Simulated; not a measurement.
Ga:

```
CELL_PARAMETERS angstrom
1.45000 -4.06500 0.00000
1.45000 4.06500 0.00000
0.00000 0.00000 3.17000
ATOMIC_POSITIONS crystal
Ga 0.13300 0.86700 0.75000
Ga 0.86700 0.13300 0.25000
```

This isn't the form of Ga at room conditions, which is orthorhombic.

Base run:

```yaml
Program: an electronic-structure code
Functional: r2SCAN
Potentials_or_basis: all-electron LAPW, scalar-relativistic
Cutoff: 257 eV
Density_cutoff: 1030 eV
Basis_error_allowed: 0.001 eV/atom
k_mesh: 10 × 10 × 8
Occupations: fermi-dirac, width 0.05 eV
Spin: no spin polarisation
```

Its results: pressure -1.7 GPa; largest force 0.244 eV/Å.

Task: The run is repeated on the same cell with these changes: functional from r2SCAN to PBEsol. What comes out?

Result: Pressure -2.1 GPa; largest force 0.210 eV/Å.

Not every run made on this cell is shown here.

Time and hardware: of two timed runs behind this (inputs of 2 atoms), the shorter took 29 s of wall time and the longer 55 s, on one thread of Intel Xeon Platinum 8375C (Ice Lake). The hosts were shared, and the program was a development build.
